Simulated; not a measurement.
# CrB4 (Immm): relaxation of cell and atoms with LDA

Aim: the relaxation of cell and atoms of CrB4 with LDA.

All numbers are computed with an electronic-structure code; they aren't measurements. Logs are shortened: lines on timing, memory, paths and dates and some standing lists are left out, and cuts for length are marked.

## (1) The crystal as given

The structure is orthorhombic, space group Immm (No. 71). Conventional cell: a = 2.872 Å, b = 4.748 Å, c = 5.486 Å, α = 90.00°, β = 90.00°, γ = 90.00°. Cr (site symmetry mmm) has 12 B at 2.10 to 2.22 Å as nearest neighbours. B (site symmetry m) has 4 B at 1.71 to 1.85 Å as nearest neighbours.

## (2) Relaxation of cell and atoms, LDA, collinear spin, ferromagnetic start

Input file input.yaml:

```yaml
crystal:
  lattice:
    - [-1.43585, 2.3741, 2.7428]
    - [1.43585, -2.3741, 2.7428]
    - [1.43585, 2.3741, -2.7428]
  atoms:
    - { symbol: Cr, position: [0.0, 0.0, 0.0], spin: 3.0 }
    - { symbol: B, position: [0.5374, 0.3441, 0.1933] }
    - { symbol: B, position: [0.4626, 0.6559, 0.8067] }
    - { symbol: B, position: [0.8492, 0.6559, 0.1933] }
    - { symbol: B, position: [0.1508, 0.3441, 0.8067] }
hamiltonian:
  xc: lda
  pseudopotentials: { kind: paw }
magnetization:
  spin_polarized: true
kpoints:
  mp_grid: { grid: [11, 11, 11] }
scf:
  occupations: { method: fermi_dirac, width: 0.05 }
output:
  forces: true
  stress: true
  eigenvalues: true
relax:
  f_tol: 0.01
  max_steps: 40
  cell: { stress_tol: 0.05 }
```

Potentials or basis: built-in PAW.

On the command line:

```
> dft run input.yaml --threads 2 --pin off --max-ram 5632MiB --backend cpu --events-out ev --progress --plain --runs-dir out
```

Output:

```text
Warning: RAYON_NUM_THREADS=2 ignored (pool sized by the plan → 2); use --threads N
Engine: dft, x86_64-unknown-linux-gnu
Pseudopotentials: kind: paw
Pseudopotential: Cr, paw, valence charge 14, recommended cutoff 420 eV (normal), Cr.paw
Pseudopotential: B, paw, valence charge 3, recommended cutoff 420 eV (normal), B.paw
Functional definition: SPW92
  exchange = slater_x
  correlation = pw_c
Crystal: 5 atoms, lattice volume = 37.399 Å³
Basis set: ecut = 420 eV, 747 PW (Γ)
Bands: 20, of which v1, the nominal top of the filled ones, is band 13 counted from 1 (12 counted from 0)
Symmetry: 8 space group operations
Space group: Immm (ITA 71), of the structure as read, at distance tolerance 3.3e-5 Å
Magnetic group: BNS 71.533 (UNI 631), of the structure as read, at distance tolerance 3.3e-5 Å
k-points: 216 of 1331
Non-local potential: Cr, projectors of the file, l = 0: 3, l = 1: 2, l = 2: 3, l = 3: 1
Non-local potential: B, projectors of the file, l = 0: 2, l = 1: 2, l = 2: 1
PAW form: soft (Blöchl's): semilocal exchange-correlation on the pseudo side does not see the compensation charge
PAW frozen core: Cr, regenerated for the run's functional, and the local potential with it (the file was generated under x = pbe(κ = 0.804, μ = 0.2195149727645171), c = pbe(β = 0.06672455060314922))
PAW frozen core: B, regenerated for the run's functional, and the local potential with it (the file was generated under x = pbe(κ = 0.804, μ = 0.2195149727645171), c = pbe(β = 0.06672455060314922))
PAW one-centre angular grid: Cr, 590 points (default); XC on 64 Gauss nodes
PAW one-centre angular grid: B, 110 points (default); XC on 64 Gauss nodes
Initial density: superposition of atomic densities (chi_scale 0.1, normalization cell)
Starting moments: Σ|m| = 3 μB on 1 of 5 sites
Initial wavefunctions: pseudopotential atomic-orbital guess
Functional: x = slater, c = lda
SCF iter   1: F=—  HF=-3927.651149 eV  |F-HF|=—  |Δ(HF+E_count)|=         —  Δρ=1.82e-1 (↑1.82e-1 ↓6.54e-2)  dr2=2.33e1  dr2_m=1.92e0  M=0.958 μB ∫|m|=1.617 μB  β_m=0.30  ethr=3.10e-3  ⟨swp⟩=6.0  Hψ=39012  notcnv=0
Mixer restart at iter 1: flushing history
preconditioner: auto → Kerker (q_TF=auto, 2.568 Å⁻¹)  [metal: Δε(μ)=0.008 eV  Ē_g=11.008 eV  σ=0.050 eV  W_gap=0.04  n_scr=14 (ndim 8)  ℏωp=25.8 eV  f_vac=0.000  D(μ)=1.35/eV (n_scr^D=10)]
spin=Collinear: Kerker preconditioning applied to the charge; magnetization (m = ρ↑ − ρ↓) channel mixes plain (no charge-response kernel on spin).
SCF iter   2: F=—  HF=-3923.891257 eV  |F-HF|=—  |Δ(HF+E_count)|=    3.76e0  Δρ=8.84e-2 (↑8.84e-2 ↓3.95e-2)  dr2=5.39e0  dr2_m=6.85e-1  M=0.942 μB ∫|m|=1.685 μB  β_m=0.43  ethr=3.10e-3  ⟨swp⟩=3.0  Hψ=22115  notcnv=0  defer=732
SCF iter   3: F=—  HF=-3922.684340 eV  |F-HF|=—  |Δ(HF+E_count)|=    1.21e0  Δρ=3.86e-2 (↑2.49e-2 ↓3.86e-2)  dr2=3.03e-1  dr2_m=2.49e-1  M=0.693 μB ∫|m|=1.447 μB  β_m=0.71  ethr=3.10e-3  ⟨swp⟩=3.2  Hψ=19262  notcnv=0  defer=791
SCF iter   4: F=—  HF=-3923.525232 eV  |F-HF|=—  |Δ(HF+E_count)|=   8.41e-1  Δρ=2.41e-2 (↑2.16e-2 ↓2.41e-2)  dr2=6.65e-2  dr2_m=1.70e-1  M=0.296 μB ∫|m|=0.906 μB  β_m=0.86  ethr=1.17e-3  ⟨swp⟩=2.4  Hψ=19674  notcnv=0  defer=806
SCF iter   5: F=—  HF=-3923.856566 eV  |F-HF|=—  |Δ(HF+E_count)|=         —  Δρ=3.29e-2 (↑2.03e-2 ↓3.29e-2)  dr2=8.76e-2  dr2_m=2.39e-1  M=0.009 μB ∫|m|=0.167 μB  β_m=0.86  ethr=2.56e-4  ⟨swp⟩=2.0  Hψ=15975  notcnv=0  defer=807
Mixer restart at iter 5: flushing history
SCF iter   6: F=—  HF=-3923.826673 eV  |F-HF|=—  |Δ(HF+E_count)|=   2.99e-2  Δρ=1.51e-2 (↑1.51e-2 ↓2.82e-3)  dr2=6.76e-2  dr2_m=1.94e-2  M=0.003 μB ∫|m|=0.059 μB  β_m=0.92  ethr=2.56e-4  ⟨swp⟩=2.6  Hψ=17728  notcnv=0  defer=813
SCF iter   7: F=—  HF=-3923.837033 eV  |F-HF|=—  |Δ(HF+E_count)|=   1.04e-2  Δρ=1.05e-2 (↑6.76e-3 ↓1.05e-2)  dr2=9.43e-2  dr2_m=1.31e-3  M=0.001 μB ∫|m|=0.019 μB  β_m=0.74  ethr=2.56e-4  ⟨swp⟩=2.9  Hψ=20565  notcnv=0  defer=799
[... 135 lines left out ...]
Free energy (F): -3923.913354 eV
Harris-Foulkes:  -3923.913354 eV  (|F-HF|=1.18e-11)
Internal energy: -3923.909689 eV  (E = F + TS)
E sigma→0 (E₀):  -3923.911521 eV
Entropy (-TS):   -0.003665 eV (-0.733 meV/atom)
Fermi energy:    14.150989 eV
--- Per-component energies (eV) ---
  E_band       = -130.858168
  E_kinetic    = 549.364992
  E_local      = -1772.460104  (includes V_loc(G=0)·N_el)
  E_nonlocal   = 131.480460
  E_hartree    = 775.667482
  E_xc         = -271.530959
  E_vxc        = -336.553388  (∫ρ·V_xc dr)
  E_paw        = -1432.138509  (= ΣΔE_a)
  E_vpaw       = -254.025201  (= ΣTr[D̂ρ^β])
  E_aug_tail   = 0.000285  (compensation charges beyond the density's cutoff)
  E_ewald      = -1904.841799
  E_core_change = 0.548462  (= ΣΔE_core)
  E_smearing   = -0.003665  (= −TS)
  E_closure    = 0.000000  (closes the sum)
  Σ components = -3923.913354   (vs F -3923.913354, Δ=0.00e0)
--- Forces (eV/Å), atoms counted from 1 ---
  atom   1  Cr     0.00000000     0.00000000     0.00000000
  atom   2  B      0.00000000    -0.00017370    -0.00013569
  atom   3  B      0.00000000     0.00017370     0.00013569
  atom   4  B      0.00000000    -0.00017370     0.00013569
  atom   5  B      0.00000000     0.00017370    -0.00013569
  max |Σ_I F_I| component: 0.00e0 eV/Å
--- Stress (GPa, compression-positive) ---
        0.002138       0.000000       0.000000
        0.000000       0.000759      -0.000000
        0.000000      -0.000000      -0.004315
  P = ⅓ Tr σ = -0.0005 GPa (-0.005 kbar)
--- Band table (eV; the first three rows and the last of 432) ---
  k-point 0 ↑: bands = ["-56.7719", "-28.5333", "-28.5250", "-28.4854", "-0.5552", "5.9463", "8.2793", "8.9391", "9.0160", "9.6475", "11.4204", "11.6759", "13.3718", "17.5889", "18.3059", "18.7135", "18.7226", "19.0907", "19.3861", "20.2538"]
  k-point 1 ↑: bands = ["-56.7701", "-28.5314", "-28.5236", "-28.5036", "-0.3767", "5.9117", "7.8807", "9.1103", "9.1802", "10.0311", "11.2843", "11.3685", "13.1546", "17.2122", "17.8037", "18.0941", "18.3071", "19.6825", "19.7662", "20.6287"]
  k-point 2 ↑: bands = ["-56.7652", "-28.5522", "-28.5261", "-28.5200", "0.1486", "5.8714", "7.2601", "9.3229", "9.8124", "10.4120", "10.5872", "10.8692", "12.7562", "16.2865", "17.0807", "17.6460", "17.9540", "19.9175", "20.7373", "20.9417"]
  k-point 215 ↓: bands = ["-56.7693", "-28.5408", "-28.5393", "-28.5075", "3.1341", "3.4350", "4.8346", "5.9571", "10.5506", "12.1705", "12.7165", "12.7975", "13.9899", "14.7946", "14.9553", "16.6846", "17.3595", "23.4968", "24.0500", "24.3661"]
--- Relaxed structure (7 steps of the walk, 7 accepted, 2 SCFs on fresh bases) ---
  F+E_penalty+E_count = -3923.91335376 eV   max|allowed force component| = 1.737e-4 eV/Å   (the final SCF, on the basis selected at the relaxed cell)
  cell:  # Å, volume = 35.5862 Å³
    - [-1.404001842385852, 2.3370234567838772, 2.7113854565719424]
    - [1.404001842385852, -2.3370234567838772, 2.7113854565719424]
    - [1.404001842385852, 2.3370234567838772, -2.7113854565719424]
  atoms:
    - { symbol: Cr, position: [1.598377323490692e-20, -4.90157034317178e-35, 1.5983773234906873e-20] }
    - { symbol: B, position: [0.5383081449751236, 0.3423648943332877, 0.19594325064183593] }
    - { symbol: B, position: [0.4616918550248764, 0.6576351056667123, 0.8040567493581641] }
    - { symbol: B, position: [0.8535783563085484, 0.6576351056667125, 0.195943250641836] }
    - { symbol: B, position: [0.14642164369145172, 0.34236489433328765, 0.8040567493581641] }
```

It took 3.7 min on 2 threads of Intel Xeon at 2.50GHz (Skylake/Cascade Lake), shared host; peak memory 0.57 GiB.

What came out:

```yaml
Free_energy: -3923.9134 eV
Relaxed_volume: 7.12 Å³/atom
Relaxed_cell: a = 3.845 Å, b = 3.845 Å, c = 3.845 Å, α = 137.17°, β = 105.14°, γ = 90.32°
Space_group_after_relaxing_to_0.05_Å: Immm (No. 71)
Energy_gained_by_relaxing: 19.6 meV/atom
Ionic_steps: 9
Pressure_after_relaxing: 0.0 GPa
Band_gap_on_the_k_mesh: none (metal or under the smearing width)
Net_moment: 0.00 μB per cell
Absolute_moment: 0.00 μB per cell
```

The path:
```tsv
step	energy change (eV)	largest force (eV/Å)	volume (Å³)
1	0.0000	0.4783	37.40
2	-0.0793	0.2939	36.30
3	-0.1003	0.0526	35.48
4	-0.1006	0.0217	35.58
5	-0.1006	0.0017	35.60
6	-0.1006	0.0007	35.60
7	-0.0978	0.0007	35.60
8	-0.0979	0.0002	35.59
9	-0.0978	0.0002	35.59
```

Final structure:
```yaml
crystal:
  lattice:
    - [-1.40400, 2.33702, 2.71139]
    - [1.40400, -2.33702, 2.71139]
    - [1.40400, 2.33702, -2.71139]
  atoms:
    - { symbol: Cr, position: [0.00000, 0.00000, 0.00000] }
    - { symbol: B, position: [0.53831, 0.34236, 0.19594] }
    - { symbol: B, position: [0.46169, 0.65764, 0.80406] }
    - { symbol: B, position: [0.85358, 0.65764, 0.19594] }
    - { symbol: B, position: [0.14642, 0.34236, 0.80406] }
```

Levels at points of the mesh, in eV from the Fermi level:
Spin up:
| k point | band 9 | band 10 | band 11 | band 12 | band 13 | band 14 | band 15 | band 16 | band 17 | band 18 |
| --- | --- | --- | --- | --- | --- | --- | --- | --- | --- | --- |
| (0.00, 0.00, 0.00) | -5.13 | -4.50 | -2.73 | -2.48 | -0.78 | 3.44 | 4.15 | 4.56 | 4.57 | 4.94 |
Spin down:
```tsv
k point	band 11	band 12	band 13	band 14	band 15	band 16
(0.00, 0.00, 0.00)	-2.73	-2.48	-0.78	3.44	4.15	4.56
```

Caveat: the starting moments collapsed, and a magnetic state may lie lower; the plane-wave basis is chosen anew once the cell has moved, so the energies of steps on either side of that aren't comparable; the pressure holds a Pulay correction of +0.3 GPa for the finite cutoff; the PAW data sets come from PBE, with cores solved anew for the run's functional, which leaves a small shift of forces and pressure; the starting moments weren't kept.
